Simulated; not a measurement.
Input and command of a plane-wave DFT calculation:

```yaml
crystal:
  lattice:
    - [3.0440583328, 0.0, 0.0]
    - [-1.5220291664, 2.6362318468, 0.0]
    - [0.0, 0.0, 4.9240332844]
  atoms:
    - { symbol: Al, position: [0.0, 0.0, 0.9999647226] }
    - { symbol: Ga, position: [0.6666666667, 0.3333333333, 0.4969884948] }
    - { symbol: "N", position: [0.6666666667, 0.3333333333, 0.1124028797] }
    - { symbol: "N", position: [0.0, 0.0, 0.6270439128] }
basis:
  ecutwfc: 420
kpoints:
  mp_grid: { grid: [12, 12, 6] }
hamiltonian:
  xc: lda
scf:
  occupations: { method: fixed }
output:
  forces: true
  stress: true
  eigenvalues: true
relax:
  adjacent_minimum: "off"
  f_tol: 0.001
  max_steps: 60
  cell: { stress_tol: 0.02, p_target: 35.0 }
```

```bash
dft run input.yaml --threads 1 --pin off --max-ram 3072MiB --backend cpu --events-out ev --progress --plain --runs-dir out
```

Processor: Intel(R) Xeon(R) 6975P-C (Granite Rapids), 1 thread, on a host shared with other jobs.

Problem. How long does it run, and how much memory does it take?

Solution. About 30 s on 1 thread of Intel(R) Xeon(R) 6975P-C (Granite Rapids), on a shared host, peak memory 0.4 GiB. It solves 17 bands at 100 k points (the mesh reduced by the symmetry that the task leaves, which can be less than the crystal's) with about 713 plane waves (on the last cell), in 45 SCF iterations over 9 ionic steps.
